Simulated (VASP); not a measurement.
Runs of VASP 6.6.1 on VS. The structure is hexagonal, space group P6_3/mmc (No. 194). The conventional cell has a = 3.340 Å, b = 3.340 Å, c = 5.785 Å, α = 90.00°, β = 90.00°, γ = 120.00°. V (site symmetry -3m) is surrounded by 6 S at 2.41 Å. S (site symmetry -6m2) has 6 V at 2.41 Å as nearest neighbours. 

```csv
task,level,potentials or basis,spin,U,fixed moment (μB),cell,cutoff (eV),smearing,LDAUTYPE,hund's J,k mesh for the DOS,occupations for the DOS,other keys,gap on the mesh (eV),pressure (GPa),moment (μB)
core levels,revPBE+U,"VASP PAW PBE potentials, release 64 (V_sv, S_h)","collinear, ferromagnetic start","V d U = 5.3 eV, J = 0.5 eV",-,as given,900,fermi-dirac 0.1 eV,2,0.5,-,-,PREC = Normal,0.51,43.1,6.00
relaxation of cell and atoms,PBE+D3+U,"VASP PAW PBE potentials, release 64 (V_sv, S)","collinear, random start",V d U = 3.5 eV,-,relaxed,600,tetrahedron,-,-,-,-,EDIFF = 1e-08; ISMEAR = -5; SIGMA = 0.01,(a),0.0,0.00
density of states,r2SCAN,"VASP PAW PBE potentials, release 64 (V_sv, S)","collinear, ferromagnetic start",-,-,as given,520,fermi-dirac 0.1 eV,-,-,-,-,IMIX = 1; AMIX = 0.4; PREC = Normal,none,11.7,(b)
density of states,RPBE,"VASP PAW PBE potentials, release 64 (V_sv_GW, S_GW)","collinear, antiferromagnetic start",-,-,as given,550,tetrahedron 0.05 eV,-,-,14 × 14 × 8,tetrahedron,-,-,-,0.00
electrostatic potential,PBE+D4+U,"VASP PAW PBE potentials, release 54 (V_sv, S)","collinear, random start",V d U = 8 eV,4,as given,520,fermi-dirac 0.1 eV,-,-,-,-,-,-,40.0,4.00
single point,MS2,"VASP PAW PBE potentials, release 64 (V_sv, S)","collinear, antiferromagnetic start",-,-,as given,520,fermi-dirac 0.05 eV,-,-,-,-,-,none,16.5,0.00
single point,PBEsol,"VASP PAW PBE potentials, release 64 (V, S)","collinear, ferromagnetic start",-,-,as given,500,gaussian 0.05 eV,-,-,-,-,-,none,-10.0,0.00
```

Alike in all rows: k mesh 9 × 9 × 5.

**Question.** Fill in the values left out.

**Answer.** (a) 2.10; (b) 4.18.

Caveats: the PAW data sets were made with another functional, which shifts forces and pressure a little (some runs); the pressure on the cell as given is tens of GPa (some runs); an odd mesh through Γ misses points on the zone boundary, where band edges often lie (some runs); the electronic state changed during the relaxation (some runs); tetrahedron occupations give inexact forces and stress in metals (some runs); the moment is held away from its start (some runs).

A gap of «none» marks a metal or a gap under the smearing width.

The runs don't all hold the same shells in valence.

Time and hardware: 7 timed runs behind this (inputs of 4 atoms) took 64 s to 19 min of wall time each (median 5.3 min), on one MPI rank of Intel Xeon Platinum 8375C (Ice Lake). Of these: PBEsol single point, 64 s; MS2 single point, 11 min; PBE+D3+U cell relaxation, 19 min. Launch command of the longest: `mpirun -np 1 vasp_std > vasp.out`. This isn't a like-for-like benchmark. The hosts were shared with other jobs, which can slow a run.
